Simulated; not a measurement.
# BaC2 under changes of volume

One of the cells (19.687 Å³/atom); the others are scaled copies at fixed shape and fractional positions:

```
CELL_PARAMETERS angstrom
2.61882 1.51197 2.48595
-2.61882 1.51197 2.48595
0.00000 -3.02395 2.48595
ATOMIC_POSITIONS crystal
Ba 0.00000 0.00000 0.00000
C 0.41506 0.41506 0.41506
C 0.58494 0.58494 0.58494
```

The cell comes from a database or a generator and needn't be the stable form of this composition.

| Quantity | Value |
| --- | --- |
| Program | unnamed code |
| Functional | PBE |
| Potentials or basis | built-in PAW |
| Cutoff | 420 eV (not typed: the program's choice for these potentials) |
| k mesh | 7 × 7 × 7 |
| Occupations | fermi-dirac, width 0.05 eV |
| Spin | no spin polarisation |

```csv
volume (Å³/atom),energy over the lowest point (meV/atom),pressure (GPa),gap on the mesh (eV),largest force (eV/Å)
18.505,13.10,4.5,1.41,1.788
18.899,4.43,2.6,1.45,1.141
19.293,0.21,0.9,1.49,0.535
19.687,0.00,-0.7,1.53,0.034
20.080,3.42,-2.1,1.56,0.569
20.474,?,?,?,?
20.868,19.80,-4.5,1.63,1.544
```

Q: What does the run at 20.474 Å³/atom give?

A: Energy over the lowest point 10.13 meV/atom; pressure -3.4 GPa; gap on the mesh 1.60 eV; largest force 1.071 eV/Å.

Worked out: A Birch-Murnaghan fit of order 3 (a polynomial in V^(-2/3)) to the other rows has its minimum at 19.51 Å³/atom with B0 = V·E''(V) = 76 GPa and B' = 4.0 at fixed shape and positions, which overstates the stiffness. It gives 10.12 meV/atom at 20.474 Å³/atom, against the run's 10.13, and -dE/dV = -3.4 GPa, against -3.4. A straight line through the other rows of the gap, of slope 1.83 eV per unit of ln V, gives 1.60 eV, against the run's 1.60.

Energies are extrapolated to zero smearing.

Caveats: odd divisions of the mesh miss points on the zone boundary, where band edges often lie, so the gap on the mesh can be too wide; spin-orbit coupling is left out, which moves the levels of the heavy elements; forces of over 1 eV/Å show positions far from the minimum, so gaps and moduli don't describe the material at rest (some runs).

A mesh can miss the band edges.

Timing: 7 timed runs behind this (PBE single point; inputs of 3 atoms) took 1 to 1.4 s of wall time each (median 1.1 s), on 2 threads of Arm Neoverse V2. Launch command: `dft run input.yaml --threads 2 --pin off --max-ram 5120MiB --backend cpu --events-out ev --progress --plain --runs-dir out`. The hosts were shared, so the times are rough. The program was a development build.
